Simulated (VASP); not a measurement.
A run of VASP 6.6.1 is set up as follows.

INCAR

```
  PREC = Accurate
  ENCUT = 520
  EDIFF = 1E-6
  ISMEAR = 0
  SIGMA = 0.012
  LREAL = F
  LASPH = T
  NELM = 80
  ALGO = Normal
  ISIF = 2
  LWAVE = F
  LCHARG = F
  GGA = PE
  NBANDS = 17
```

Contents of KPOINTS:

```
Automatic mesh
0
Gamma
  7 7 7
```

POSCAR

```
TlCl
1.0
    3.8340000000      0.0000000000      0.0000000000
    0.0000000000      3.8340000000      0.0000000000
    0.0000000000      0.0000000000      3.8340000000
Tl Cl
1 1
Direct
    0.0000000000      0.0000000000      0.0000000000
    0.5000000000      0.5000000000      0.5000000000
```

Potentials or basis: VASP PAW PBE potentials, release 64 (Tl_d, Cl).

The run is started by

```sh
$ cat potpaw_PBE.64/Tl_d/POTCAR potpaw_PBE.64/Cl/POTCAR > POTCAR
$ mpirun -np 1 vasp_std > vasp.out
```

**Question.** Predict the band gap on the k mesh.

**Answer.** 2.54 eV, direct.

**Question.** What does it give for the pressure?

**Answer.** 1.2 GPa.

Caveat: spin-orbit coupling is left out, which as a rule narrows the gap of such compounds by several tenths of an eV; an odd mesh through Γ misses points on the zone boundary, where band edges often lie. A hybrid or GW would open this gap; PBE tends to underestimate it.

The PBE single point behind this (2 atoms in its input) took 7.9 s of wall time on one MPI rank of Intel Xeon Platinum 8559C (Emerald Rapids). The host was shared with other jobs, which can slow a run.
